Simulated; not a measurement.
## CuO: elastic constants with PBEsol

CuO:

```xyz
2
Lattice="0.0000 2.1166 2.1166 2.1166 0.0000 2.1166 2.1166 2.1166 0.0000" Properties=species:S:1:pos:R:3 pbc="T T T"
Cu    1.9814    1.9843    0.1219
O     2.2518    2.2488    1.9946
```

The cell comes from a database or a generator and needn't be the stable form of this composition.

| Item | Value |
| --- | --- |
| Program | unnamed code |
| Task | elastic constants |
| Functional | PBEsol |
| Potentials or basis | built-in PAW |
| Cutoff | 420 eV (not typed: the program's choice for these potentials) |
| k mesh | 9 × 9 × 9 |
| Occupations | fermi-dirac, width 0.05 eV |
| Spin | no spin polarisation |
| Atoms under strain | relaxed |

| Item | Value |
| --- | --- |
| Pressure | -7.8 GPa |
| Band gap on the k mesh | none (metal or under the smearing width) |
| Elastic constants C11, C12, C44 | 195, 154, 53 GPa |
| Voigt bulk modulus | 168 GPa |

Levels at points of the mesh, in eV from the Fermi level:
```tsv
k point	band 11	band 12	band 13	band 14	band 15	band 16
(0.00, 0.00, 0.00)	-2.45	-2.26	-2.26	1.25	17.85	18.45
```

Elastic tensor in Voigt notation (GPa, in the Cartesian axes of the cell as first typed):
```
195 154 154   0   0   0
154 195 154   0   0   0
154 154 195   0   0   0
  0   0   0  53   0   0
  0   0   0   0  53   0
  0   0   0   0   0  53
```

It took 3.6 min on 2 threads of Arm Neoverse V1, on a shared host, peak memory 0.48 GiB.

Caveat: the cell is more than 3 GPa from zero pressure, which shifts response properties; elastic constants of metals need much finer meshes, so these are rough; the pressure holds a Pulay correction of +0.9 GPa for the finite cutoff; an odd number of electrons without spin polarisation forces a metal; a magnetic or distorted state may lie lower; the run has no spin polarisation; semilocal functionals often make such compounds metallic where correlation or magnetic order opens a gap, which also shifts bond lengths; the PAW data sets come from PBE, with cores solved anew for the run's functional, which leaves a small shift of forces and pressure. With open d or f shells a metallic result of PBEsol can be an artefact of self-interaction; +U or a hybrid may open a gap.
